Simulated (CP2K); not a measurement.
Input of a CP2K 2026.2 run:

The input scs_scf.inp:

```
&GLOBAL
  PROJECT scs_scf
  RUN_TYPE ENERGY_FORCE
  PRINT_LEVEL LOW
&END GLOBAL
&FORCE_EVAL
  METHOD QS
  STRESS_TENSOR ANALYTICAL
  &DFT
    BASIS_SET_FILE_NAME BASIS_MOLOPT_UZH
    POTENTIAL_FILE_NAME POTENTIAL_UZH
    &MGRID
      CUTOFF 675
      REL_CUTOFF 60
      NGRIDS 5
    &END MGRID
    &QS
      METHOD GPW
      EPS_DEFAULT 1.0E-9
    &END QS
    &KPOINTS
      SCHEME MONKHORST-PACK 9 9 9
      GAMMA_CENTERED T
      SYMMETRY T
      SYMMETRY_BACKEND SPGLIB
    &END KPOINTS
    &SCF
      SCF_GUESS ATOMIC
      EPS_SCF 1.0E-6
      MAX_SCF 100
      ADDED_MOS 13
      CHOLESKY OFF
      EPS_EIGVAL 1.0E-7
      &DIAGONALIZATION ON
        ALGORITHM STANDARD
      &END DIAGONALIZATION
      &MIXING ON
        METHOD BROYDEN_MIXING
        ALPHA 0.4
        BETA 1.5
        NBUFFER 8
      &END MIXING
      &SMEAR ON
        METHOD FERMI_DIRAC
        ELECTRONIC_TEMPERATURE [K] 580.226
      &END SMEAR
    &END SCF
    &XC
      &XC_FUNCTIONAL
        &GGA_X_PBE
        &END GGA_X_PBE
        &GGA_C_PBE
        &END GGA_C_PBE
      &END XC_FUNCTIONAL
    &END XC
    &PRINT
      &KPOINTS ON
      &END KPOINTS
      &MULLIKEN ON
      &END MULLIKEN
      &MO ON
        ENERGIES T
        OCCUPATION_NUMBERS T
        &EACH
          QS_SCF 0
        &END EACH
        ADD_LAST NUMERIC
      &END MO
      &E_DENSITY_CUBE ON
        STRIDE 1
      &END E_DENSITY_CUBE
      &V_HARTREE_CUBE ON
        STRIDE 1
      &END V_HARTREE_CUBE
      &ELF_CUBE ON
        STRIDE 1
      &END ELF_CUBE
    &END PRINT
  &END DFT
  &SUBSYS
    &CELL
      A 3.6529136316 0.0000000000 0.0000000000
      B 1.8264568158 3.1635160028 0.0000000000
      C 1.8264568158 1.0545053343 2.9825914906
      PERIODIC XYZ
    &END CELL
    &COORD
      Sc  3.6529136316 2.1090106685 1.4912957453
      S   0.0000000000 0.0000000000 0.0000000000
    &END COORD
    &KIND Sc
      BASIS_SET TZVP-MOLOPT-PBE-GTH-q11
      POTENTIAL GTH-PBE-q11
    &END KIND
    &KIND S
      BASIS_SET TZVP-MOLOPT-PBE-GTH-q6
      POTENTIAL GTH-PBE-q6
    &END KIND
    &PRINT
      &ATOMIC_COORDINATES ON
      &END ATOMIC_COORDINATES
      &CELL ON
      &END CELL
      &SYMMETRY ON
      &END SYMMETRY
    &END PRINT
  &END SUBSYS
  &PRINT
    &FORCES ON
    &END FORCES
    &STRESS_TENSOR ON
    &END STRESS_TENSOR
  &END PRINT
&END FORCE_EVAL
```

Potentials or basis: POTENTIAL_UZH Sc GTH-PBE-q11, S GTH-PBE-q6; TZVP-MOLOPT-PBE-GTH basis.

Run with:

```console
$ OMP_NUM_THREADS=1 cp2k.psmp -i scs_scf.inp -o scs_scf.out
```

**Question.** Predict the Mulliken charges.

**Answer.** Sc +0.67; S -0.67 e.

**Question.** What does it give for the band gap on the k mesh?

**Answer.** None (metal or under the smearing width).

**Question.** Predict the pressure.

**Answer.** 2.9 GPa.

Caveat: the basis of atomic orbitals isn't converged, which shifts pressures, moduli and gaps.

Run time: the PBE single point behind this (2 atoms in its input) took 52 s of wall time on one thread of Arm Neoverse V2. The host was shared with other jobs.
